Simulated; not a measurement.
# Forms of InSb: one energy to predict

Theory: DFT PBE, scalar-relativistic, plane waves, PAW. All cells share a 420 eV cutoff and Γ-centred k meshes spaced at most about 0.3 Å⁻¹ (about 0.25 or finer for metals, 2π included). No spin polarisation.

These are static total energies at zero pressure. Rows are sorted by volume; energies count from the lowest form computed. Coordination counts Sb atoms around In (those within 1.25 times the shortest such distance or 1.15 times the sum of covalent radii; the shortest distance is added where it is long for a bond; a slash parts the counts of unlike sites). The table shows 7 of 15 forms computed.

| row | form | source | atoms | coordination | V (Å³/atom) | gap on mesh (eV) | ΔE (meV/atom) |
| --- | --- | --- | --- | --- | --- | --- | --- |
| 1 | caesium chloride type, Pm-3m | invented, matches a Materials Project cell | 2 | In 8 | 27.5 | 0 | 228 |
| 2 | Pmmn | COD | 4 | In 6 | 28.2 | 0 | 132 |
| 3 | Immm | Materials Project, symmetry changed | 2 | In 6 | 28.2 | 0 | 130 |
| 4 | CoSn type, P6/mmm | invented | 6 | In 6 | 31.8 | 0 | ? |
| 5 | zinc blende type, F-43m | COD | 2 | In 4 | 36.5 | 0 | 0 |
| 6 | wurtzite type, P6_3mc | invented, matches a Materials Project cell | 4 | In 4 | 36.5 | 0 | 11 |
| 7 | P4/mmm | invented | 6 | In 4/8 from 4.4 Å | 48.6 | 0 | 588 |

The cell of row 4:

```
In Sb
1.0
     6.42795    0.00000    0.00000
    -3.21398    5.56677    0.00000
     0.00000    0.00000    5.32654
In Sb
3 3
Direct
  0.50000 0.00000 0.00000
  0.50000 0.50000 0.00000
  0.00000 0.50000 0.00000
  0.00000 0.00000 0.00000
  0.33333 0.66667 0.50000
  0.66667 0.33333 0.50000
```

Task: Estimate the missing energy, and say where the row ranks.

Result: 0.43 eV/atom, which puts it above row 1 and below row 7. Counting Sb atoms around In, row 4 has In 6 and the lowest form (row 5) has In 4.

The lowest form is a structure that the Crystallography Open Database (COD) lists.

These runs have no spin–orbit coupling, which can matter for Sb. The zero gap of F-43m, P6_3mc may come from the functional, which often closes small gaps. Cells relaxed within their symmetry can be saddle points. Some candidate types were left out of the draw beforehand, so a known form may be missing.
